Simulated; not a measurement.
**How much do the gradients of BPO₄ depend on the method?**

Cell: a Materials Project structure (computed, not necessarily an observed phase), atoms as given.

```cif
data_BPO4
_symmetry_space_group_name_H-M 'P3_121'
_symmetry_Int_Tables_number 152
_cell_length_a 4.4610
_cell_length_b 4.4610
_cell_length_c 9.9120
_cell_angle_alpha 90.000
_cell_angle_beta 90.000
_cell_angle_gamma 120.000
loop_
_atom_site_label
_atom_site_type_symbol
_atom_site_symmetry_multiplicity
_atom_site_Wyckoff_symbol
_atom_site_fract_x
_atom_site_fract_y
_atom_site_fract_z
B B 3 a 0.4656 0.0000 0.3333
P P 3 b 0.4648 0.0000 0.8333
O7 O 6 c 0.7285 0.1355 0.7189
O8 O 6 c 0.2820 0.4054 0.1098
```

One atom of each set is listed.

First run. Level of theory: DFT, PBE, plane waves and PAW, scalar-relativistic, 420 eV cutoff, Γ-centred 5×5×2 k-points, Fermi–Dirac smearing 0.02 eV.

```
site  V_zz (10²¹ V/m²)     η
   B              0.14  0.82
   P              1.49  0.58
  O7             12.92  0.28
  O8             13.02  0.27
```

Second run. The same atoms and settings, except that the gradients are read without the response of the frozen cores to their surroundings (frozen_core: stored), which the first run includes.

Problem. What does the second run give?

Solution. 

```csv
site,V_zz,η,change of V_zz
B,0.15,0.79,+0.01
P,1.41,0.57,-0.08
O7,13.31,0.28,+0.39
O8,13.41,0.27,+0.39
```

The largest change of V_zz is on O8, from 13.02 to 13.41. In per cent, |V_zz| changes by -5 on P, +3 on O (all sites that start above 0.5).

At this cell the PBE pressure is 10 GPa, so with PBE the cell would grow if it were relaxed. The entry's cell may itself be off. The largest force is 0.7 eV/Å, so the atoms aren't at the calculated equilibrium and relaxing them would move these values.

Of two timed runs behind this (inputs of 18 atoms), the shorter took 34 s of wall time and the longer 37 s, on one thread of Arm Neoverse N1. Launch command: `dft run input.yaml --threads 1 --pin off --max-ram 2560MiB --backend cpu --events-out ev --progress --plain --runs-dir out`. The hosts were shared, and the program was a development build.
